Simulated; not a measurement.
# TlCl (Fm-3m): G0W0 quasiparticle calculation in Python

How far does GW move the levels of TlCl (Fm-3m)? Wanted for TlCl (Fm-3m): a G0W0 quasiparticle calculation.

All numbers are computed with an electronic-structure code through its Python package. Level of theory: G0W0 on DFT PBEsol, plane waves, PAW.

### Step 1. The structure

The structure is cubic, space group Fm-3m (No. 225). Conventional cell: a = 6.439 Å, b = 6.439 Å, c = 6.439 Å, α = 90.00°, β = 90.00°, γ = 90.00°. Tl (site symmetry m-3m) is surrounded by 6 Cl at 3.22 Å. Cl (site symmetry m-3m) has 6 Tl at 3.22 Å as nearest neighbours.

No structure file is read: the coordinates are typed or built in the script.

### Step 2. Script

File gw_tlcl.py:

```python
'''One-shot GW for TlCl.'''

import warnings

import dft as az

warnings.simplefilter('ignore', az.DeckWarning)

lattice = az.Lattice.of(
    [0.0, 3.21955, 3.21955],
    [3.21955, 0.0, 3.21955],
    [3.21955, 3.21955, 0.0],
)
sites = [
    ('Tl', [0.0, 0.0, 0.0]),
    ('Cl', [0.5, 0.5, 0.5]),
]
structure = az.Crystal(lattice=lattice)
for symbol, position in sites:
    structure = structure.atom(symbol, position)

calculation = (
    structure.calculation()
    .scf(tolerance=1e-06, extra_bands=4)
    .basis(380)  # cutoff of the orbital basis
    .functional(az.Functional.PBESOL)
    .eigensolver('davidson')
    .mixing('broyden', preconditioner='kerker_dos')
    .pseudopotentials('paw')
    .kpoints(3)
    .occupations('fixed')  # whole-number filling, right only where there is a gap
    .gw(empty_bands=100, screening_cutoff=150, quasiparticle_bands=('v2', 'c2'))
)
events = []
result = calculation.session().plan().execute(on_event=events.append, runs_dir='gw_run')
gw = next(e['data'] for e in events if e['event'] == 'gw_qp')
top = gw['frontier_bands']['highest_filled_band']
for qp in gw['qp']:
    if qp['ik'] == 0:
        print('band', qp['band'], 'shift', round(qp['e_qp_ev'] - qp['eps_ks_ev'], 3), 'eV, Z =', round(qp['z'], 3))
for key, label in (('eps_ks_ev', 'Kohn-Sham'), ('e_qp_ev', 'G0W0')):
    filled = max(qp[key] for qp in gw['qp'] if qp['band'] <= top)
    empty = min(qp[key] for qp in gw['qp'] if qp['band'] > top)
    print(f'{label} gap on the mesh: {empty - filled:.3f} eV')
print('static dielectric eigenvalues (RPA, this mesh):', [round(e, 3) for e in gw['screening'][0]['eps_tensor_eigenvalues']])
```

### Step 3. The input behind the calls

The package turns the script's settings into the engine's input:

```yaml
crystal:
  lattice:
    - [0.0, 3.21955, 3.21955]
    - [3.21955, 0.0, 3.21955]
    - [3.21955, 3.21955, 0.0]
  atoms:
    - { symbol: Tl, position: [0.0, 0.0, 0.0] }
    - { symbol: Cl, position: [0.5, 0.5, 0.5] }
basis:
  ecutwfc: 380.0
kpoints:
  mp_grid:
    grid: [3, 3, 3]
hamiltonian:
  xc: pbesol
  pseudopotentials:
    kind: paw
scf:
  n_extra_bands: 4
  convergence:
    dr2_threshold: 1.0e-06
  mixing:
    algorithm: broyden
    preconditioner: kerker_dos
  occupations:
    method: fixed
  eigensolver:
    kind: davidson
gw:
  n_empty_bands: 100
  ecut_chi: 150.0
  qp_bands: [v2, c2]
```

### Step 4. Running it

Launch:

```
$ python gw_tlcl.py
```

Standard output:

```text
band 9 shift -1.024 eV, Z = 0.772
band 10 shift -1.024 eV, Z = 0.772
band 11 shift 1.153 eV, Z = 0.811
band 12 shift 1.153 eV, Z = 0.811
Kohn-Sham gap on the mesh: 3.701 eV
G0W0 gap on the mesh: 5.203 eV
static dielectric eigenvalues (RPA, this mesh): [3.514, 3.514, 3.514]
```

Wall time 22 s (1 thread of Arm Neoverse N1, shared host); peak memory 0.42 GiB.

### Step 5. What the engine kept of the run

The report of the run holds:

```tsv
item	value
SCF cycles in all	6
k-points solved	4
plane waves	1139
bands	14
valence electrons	20
free energy (eV)	-12358.34405
Fermi level (eV)	3.050
lowest empty less highest filled level on the mesh, by band count (eV)	3.701
```

### Step 6. Outcome

| quantity | value |
| --- | --- |
| free energy of the DFT start | -12358.3441 eV (-6179.1720 eV/atom) |
| gap on the mesh (DFT) | 3.70 eV |
| quasiparticle gap | 5.203 eV |

What this shows: On the mesh the gap is 3.70 eV; the true edges may lie between its points. Spin-orbit coupling is left out, which matters for the heavy elements here. Reading the output:
- The cutoff lies under the one recommended for these potentials.
- Energy and stress may still move on a finer k-point mesh.
- This cell is a computed structure, which may not be the phase found in nature.
- Mesh, empty bands and screening cutoff are small, so the quasiparticle gap isn't converged, and it is read on the mesh points alone. Spin-orbit coupling is left out, which matters for heavy elements.
